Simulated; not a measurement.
ZrO₂: the gap under strain

ZrO₂, I4_1/amd, a = 4.031 Å, c = 10.760 Å. This isn't the usual stable structure of the compound. The program: PBE, PAW, 420 eV, Γ-centred 6×6×2 mesh on 12 atoms, Gaussian smearing 0.02 eV; no spin polarisation. Series: biaxial strain in the a-b plane, c and atoms relaxed; x is the strain in per cent. The gap is sought over the whole zone.

| x (%) | gap y (eV) |
| --- | --- |
| -4.5 | ? |
| -3.0 | 4.229 |
| -1.5 | 4.091 |
| 0.0 | 3.903 |
| 1.5 | 3.718 |
| 3.0 | 3.546 |
| 4.5 | 3.392 |

Task: Fit y = E0 + c1 x + c2 x² to the other rows, give the deformation potential for this strain, and predict the missing gap.

Result: Least squares on the rows shown. y = 3.8997 − 0.11419 x − 0.00012698 x². The deformation potential is 100 c1 = -11.42 eV per unit strain. With a term in x³ added, the coefficient of x becomes -0.1240, 9 % more, which shows how far this figure hangs on the form. At x = -4.5 the fit asked for gives 4.411 eV. The run gave 4.372 eV, so the fit is 0.039 eV too high, 4 % of the span of the series, against an rms of 0.012 eV on the fitted rows. The row lies outside the fitted range. With a term in x³ added, a fit to the same known rows predicts 4.325 eV, which misses by about as much or more on the other side: the known rows don't fix the higher terms. The records add, with no proof that it causes the miss: this run shares the points of its band edges only with the rows at -3.0, -1.5 %; in the others an edge lies at another point of the zone, so the fit mostly follows another valley.

Semilocal functionals give gaps under the measured ones; changes of the gap mostly carry over better.

Timing: 14 of the runs behind this (inputs of 12 atoms) took 10 s to 1.9 min of wall time each (median 70 s), on one thread of Arm Neoverse V2 or Intel Xeon Platinum 8488C (Sapphire Rapids). Of these: PBE single point, 10 s; PBE cell relaxation (6 runs), 77 s to 1.9 min each. Each time covers all that its run computed. The hosts were shared, so the times are rough. The program was a development build.
